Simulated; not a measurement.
**Al2O3: symmetry broken, then relaxed**

Method: DFT r2SCAN, scalar-relativistic, plane waves, PAW. Settings: plane waves to 500 eV, k-mesh 6×6×4 (Γ-centred), Gaussian smearing 0.05 eV. No spin polarisation. Energies are free energies at this smearing, counted from the undisturbed cell; pressure is positive in compression.

Reference structure (relaxed at this level; this form isn't the usual structure):

```yaml
crystal:
  lattice:
    - [4.83438, -2.75548, 0.00000]
    - [4.83438, 2.75548, 0.00000]
    - [0.00000, 0.00000, 4.92964]
  atoms:
    - { symbol: Al, position: [0.99255, 0.67128, 0.93173] }
    - { symbol: Al, position: [0.32872, 0.00745, 0.93173] }
    - { symbol: Al, position: [0.67128, 0.99255, 0.43173] }
    - { symbol: Al, position: [0.00745, 0.32872, 0.43173] }
    - { symbol: O, position: [0.78090, 0.21910, 0.48913] }
    - { symbol: O, position: [0.89874, 0.65906, 0.58758] }
    - { symbol: O, position: [0.34094, 0.10126, 0.58758] }
    - { symbol: O, position: [0.65906, 0.89874, 0.08758] }
    - { symbol: O, position: [0.10126, 0.34094, 0.08758] }
    - { symbol: O, position: [0.21910, 0.78090, 0.98913] }
```

The atoms are displaced (Å, in the unstrained cell):

| atom | ux | uy | uz |
| --- | --- | --- | --- |
| Al1 | 0.068 | 0.023 | -0.096 |
| Al2 | 0.068 | 0.023 | -0.096 |
| Al3 | 0.068 | 0.023 | -0.096 |
| Al4 | 0.068 | 0.023 | -0.096 |
| O5 | -0.045 | -0.015 | 0.064 |
| O6 | -0.045 | -0.015 | 0.064 |
| O7 | -0.045 | -0.015 | 0.064 |
| O8 | -0.045 | -0.015 | 0.064 |
| O9 | -0.045 | -0.015 | 0.064 |
| O10 | -0.045 | -0.015 | 0.064 |

Cell and atoms are then relaxed.

Q: Does the relaxation return to the undisturbed structure?

A: Yes (up to a choice of domain or origin): same space group and volume, and an energy 0.0 meV/atom from it. The disturbance itself cost 179.8 meV/atom. The final space group reads Cmc2_1 (tolerance 0.05 Å) and the volume changes by -0.02 %.

Final structure:

```xyz
10
Lattice="4.8343 -2.7547 -0.0001 4.8344 2.7548 -0.0002 -0.0001 0.0000 4.9301" Properties=species:S:1:pos:R:3 pbc="T T T"
Al    8.0434   -0.8857    4.5931
Al    1.6250   -0.8857    4.5934
Al    8.0434    0.8857    2.1281
Al    1.6251    0.8857    2.1283
O     4.8342   -1.5470    2.4107
O     7.5304   -0.6595    2.8971
O     2.1381   -0.6595    2.8973
O     7.5306    0.6596    0.4320
O     2.1382    0.6596    0.4322
O     4.8342    1.5468    4.8756
```

The relaxation, step by step (energy from the first step; small jumps at an unchanged geometry come where the plane waves are selected anew for the new cell):

```csv
step,ΔE (meV/atom),largest force component (eV/Å),pressure (GPa)
1,0.0,5.375,4.20
2,-85.8,3.503,1.86
3,-177.5,0.147,0.93
4,-179.8,0.020,-0.01
5,-179.8,0.002,0.02
6,-179.8,0.002,0.03
```

Cost: 3 runs of about 7.6 core-minutes in all, on Intel Xeon Platinum 8488C (Sapphire Rapids) (shared hosts).